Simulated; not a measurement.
SnAu$_{5}$: what the smearing entropy tells about the Fermi level

Computed with DFT PBEsol, scalar-relativistic, plane waves, PAW.

```xyz
6
Lattice="2.5460 1.4699 4.7777 -2.5460 1.4699 4.7777 0.0000 -2.9399 4.7777" Properties=species:S:1:pos:R:3 pbc="T T T"
Sn    0.0000    0.0000    0.0000
Au    0.0000    0.0000    9.5931
Au    0.0000    0.0000    4.7399
Au    0.8309   -1.4391    7.1665
Au    0.8309    1.4391    7.1665
Au   -1.6618    0.0000    7.1665
```

```json
{"plane-wave cutoff": "420 eV", "Γ-centred k-mesh": "12×12×12", "spin treatment": "unpolarised"}
```

The same metal under several smearings of width σ, on one mesh. F is the free energy, TS the smearing's entropy term for the cell of 6 atoms, and E = F + TS. Gaussian occupations are ½ erfc[(ε − μ)/σ], and N counts both spins. Spin–orbit coupling is left out, which shifts the bands of heavy elements.

```
       rule  σ (eV) F − F(narrowest) (meV/atom) TS (meV/cell)
Fermi–Dirac    0.01                        0.000          0.796
Fermi–Dirac    0.05                       -1.208         14.684
Fermi–Dirac     0.1                       -4.818         57.164
Fermi–Dirac     0.2                      -19.204        233.244
Fermi–Dirac     0.3                      -43.987        545.079
   Gaussian    0.05                       -0.163          2.360
   Gaussian     0.1                       -0.726          8.977
```

Problem. For a density of states N (both spins) that is flat over the smeared range, TS = Nσ²/2 (Gaussian) and (π²/3)Nσ² (Fermi–Dirac). What N does each run give?

Solution.
```
       rule  σ (eV) N (states/eV a cell)
Fermi–Dirac    0.01                  2.42
Fermi–Dirac    0.05                  1.79
Fermi–Dirac     0.1                  1.74
Fermi–Dirac     0.2                  1.77
Fermi–Dirac     0.3                  1.84
   Gaussian    0.05                  1.89
   Gaussian     0.1                  1.80
```

Equal entropy needs σ_Gauss = π√(2/3) σ_FD = 2.57 σ_FD, so a Fermi–Dirac width acts like a Gaussian one 2.57 times as large. At moderate widths N lies between 1.74 and 1.89, nearly constant, so the density of states is smooth near the Fermi level and the mesh resolves it. At the narrowest widths only the few mesh levels within σ of μ count, so N can scatter there.

Problem. To second order F = E0 − TS/2 and E = E0 + TS/2. How well does E0 = (E + F)/2 undo the smearing?

Solution.
```
       rule  σ (eV) F − E0(narrowest) (meV/atom) (E + F)/2 − E0(narrowest) (meV/atom)
Fermi–Dirac    0.01                         -0.07                                  0.00
Fermi–Dirac    0.05                         -1.27                                 -0.05
Fermi–Dirac     0.1                         -4.88                                 -0.12
Fermi–Dirac     0.2                        -19.27                                  0.17
Fermi–Dirac     0.3                        -44.05                                  1.37
   Gaussian    0.05                         -0.23                                 -0.03
   Gaussian     0.1                         -0.79                                 -0.04
```

At Fermi–Dirac 0.1 eV the free energy is off by -4.88 meV/atom and the mean by -0.12. What remains is of order σ⁴ plus the mesh error of the narrowest run, which is no exact reference. Forces and stress are derivatives of F, not of E0, so they keep the σ² error.

The entropy describes a metal with a modest density of states at the Fermi level, as expected for a gold-rich alloy whose Au 5d shell is essentially filled. The carriers are then probably broad sp states, Au 6s and 6p mixed with Sn 5s and 5p, whose strong dispersion keeps the density of states low and smooth.

The Fermi–Dirac series also shows where the flat-band picture begins to fail. From 0.1 to 0.3 eV the apparent N rises from 1.74 to 1.84, while the error of the mean energy turns positive and reaches 1.37 meV/atom. Both fit a single quartic term in the free energy, which suggests an upward-curving density of states around the Fermi level. The tails of the broad distribution may be starting to sample the upper edge of the Au 5d band. The entropy alone cannot confirm that assignment, since to leading order it doesn't distinguish states below the Fermi level from those above.

Cost: 7 timed runs behind this (PBEsol single point; inputs of 6 atoms) took 90 s to 3.6 min of wall time each (median 93 s), on one thread of AMD EPYC 7R43 (Zen 3) or Intel Xeon at 2.7 GHz. Launch command: `dft run input.yaml --threads 1 --pin off --max-ram 2560MiB --backend cpu --events-out ev --progress --plain --runs-dir out`. The hosts were shared, so the times are rough. The program was a development build.
